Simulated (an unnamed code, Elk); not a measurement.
Files that Elk wrote for CdO, in atomic units. Method: Elk 11.2.3 with local patches, DFT, PBE, all-electron APW+lo, Dirac cores, scalar-relativistic bands.

```xyz
2
Lattice="0.0000 2.3481 2.3481 2.3481 0.0000 2.3481 2.3481 2.3481 0.0000" Properties=species:S:1:pos:R:3 pbc="T T T"
Cd    0.0000    0.0000    0.0000
O     2.3481    2.3481    2.3481
```

The cell comes from COD entry 9006671, which wasn't checked; take it as a given geometry.

Sampling and basis: a Γ-centred 10×10×10 k mesh, Fermi–Dirac smearing of 0.0272 eV, R·Kmax = 8 on the mean sphere radius, lmax = 10, no spin polarisation; the unnamed code's LAPW agrees with Elk's plain run of this crystal in finding no gap (where the two part, Elk's levels and gaps are left out).

LINENGY.OUT

```
Species : 1 (Cd), atom : 1
 APW functions :
  l = 0, energy derivative = 0 :   0.1500000000    
  l = 1, energy derivative = 0 :   0.1500000000    
  l = 2, energy derivative = 0 :   0.1500000000    
  l = 3, energy derivative = 0 :   0.1500000000    
  l = 4, energy derivative = 0 :   0.1500000000    
  l = 5, energy derivative = 0 :   0.1500000000    
  l = 6, energy derivative = 0 :   0.1500000000    
  l = 7, energy derivative = 0 :   0.1500000000    
  l = 8, energy derivative = 0 :   0.1500000000    
  l = 9, energy derivative = 0 :   0.1500000000    
  l = 10, energy derivative = 0 :   0.1500000000    
 local-orbital functions :
  l.o. = 1, l = 0, energy derivative = 0 :   0.1500000000    
  l.o. = 1, l = 0, energy derivative = 1 :   0.1500000000    
  l.o. = 2, l = 1, energy derivative = 0 :   0.1500000000    
  l.o. = 2, l = 1, energy derivative = 1 :   0.1500000000    
  l.o. = 3, l = 2, energy derivative = 0 :   0.1500000000    
  l.o. = 3, l = 2, energy derivative = 1 :   0.1500000000    
  l.o. = 4, l = 1, energy derivative = 0 :   0.1500000000    
  l.o. = 4, l = 1, energy derivative = 0 :   -2.047502576    
  l.o. = 5, l = 2, energy derivative = 0 :   0.1500000000    
  l.o. = 5, l = 2, energy derivative = 0 :  -0.1208902506E-02
Species : 2 (O), atom : 1
 APW functions :
  l = 0, energy derivative = 0 :   0.1500000000    
  l = 1, energy derivative = 0 :   0.1500000000    
  l = 2, energy derivative = 0 :   0.1500000000    
  l = 3, energy derivative = 0 :   0.1500000000    
  l = 4, energy derivative = 0 :   0.1500000000    
  l = 5, energy derivative = 0 :   0.1500000000    
  l = 6, energy derivative = 0 :   0.1500000000    
  l = 7, energy derivative = 0 :   0.1500000000    
  l = 8, energy derivative = 0 :   0.1500000000    
  l = 9, energy derivative = 0 :   0.1500000000    
  l = 10, energy derivative = 0 :   0.1500000000    
 local-orbital functions :
  l.o. = 1, l = 0, energy derivative = 0 :   0.1500000000    
  l.o. = 1, l = 0, energy derivative = 1 :   0.1500000000    
  l.o. = 2, l = 1, energy derivative = 0 :   0.1500000000    
  l.o. = 2, l = 1, energy derivative = 1 :   0.1500000000    
  l.o. = 3, l = 0, energy derivative = 0 :   0.1500000000    
  l.o. = 3, l = 0, energy derivative = 0 :  -0.2044608933    
  l.o. = 4, l = 1, energy derivative = 0 :   0.1500000000    
  l.o. = 4, l = 1, energy derivative = 1 :   0.1500000000    
  l.o. = 4, l = 1, energy derivative = 2 :   0.1500000000
```

EVALCORE.OUT

```
Species :    1 (Cd), atom :    1
 n =  1, l =  0, k =  1 :   -973.8110006    
 n =  2, l =  0, k =  1 :   -144.1816259    
 n =  2, l =  1, k =  1 :   -134.1938850    
 n =  2, l =  1, k =  2 :   -127.1205535    
 n =  3, l =  0, k =  1 :   -26.53567461    
 n =  3, l =  1, k =  1 :   -22.53366434    
 n =  3, l =  1, k =  2 :   -21.27043299    
 n =  3, l =  2, k =  2 :   -14.19043870    
 n =  3, l =  2, k =  3 :   -13.93374695    
 n =  4, l =  0, k =  1 :   -3.477507598    
Species :    2 (O), atom :    1
 n =  1, l =  0, k =  1 :   -18.33541854
```

(1) The reference level, the Fermi level, lies at 0.21505 Ha. How far below it, in eV, is the 2p1/2 level of the first atom?

## Answers

(1) 3657.5 eV.

Wall-clock times with 2 atoms in the input: unnamed code, 17 s on one thread (processor not recorded). Some hosts were shared with other jobs. The unnamed code was a development build.
